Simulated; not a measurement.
Crystal: TiSeS.

```xyz
3
Lattice="3.4883 0.0000 0.0000 -1.7441 3.0209 0.0000 0.0000 0.0000 6.1819" Properties=species:S:1:pos:R:3 pbc="T T T"
Se    1.7441    1.0070    1.5035
Ti    0.0000    2.0140    6.0952
S     0.0000    0.0000    4.7651
```

The cell comes from a database or a generator and needn't be the stable form of this composition.

Base run:

| Item | Value |
| --- | --- |
| Program | unnamed code |
| Functional | LDA |
| Potentials or basis | built-in PAW |
| Cutoff | 420 eV (not typed: the program's choice for these potentials) |
| k mesh | 9 × 9 × 5 |
| Occupations | fermi-dirac, width 0.05 eV |
| Spin | no spin polarisation |

Its results: band gap on the k mesh none (metal or under the smearing width); pressure -5.2 GPa; largest force 0.320 eV/Å.

Q: The run is repeated on the same cell with these changes: hubbard terms from none to Ti d U = 3 eV; hubbard projectors from none to ortho-atomic (the default). What comes out?

A: Band gap on the k mesh none (metal or under the smearing width); pressure -2.7 GPa; largest force 0.155 eV/Å.

Caveats: the PAW data sets come from PBE, with cores solved anew for the run's functional, which leaves a small shift of forces and pressure; U without spin polarisation on a metal has little footing (some runs).

Wall time of the runs with 3 atoms in the input: LDA+U band structure, 14 s; LDA band structure, 15 s. They ran on 2 threads of Arm Neoverse V1. Launch command: `dft run input.yaml --threads 2 --pin off --max-ram 5632MiB --backend cpu --events-out ev --progress --plain --runs-dir out`. Each time covers all that its run computed. The hosts were shared with other jobs. The program was a development build.
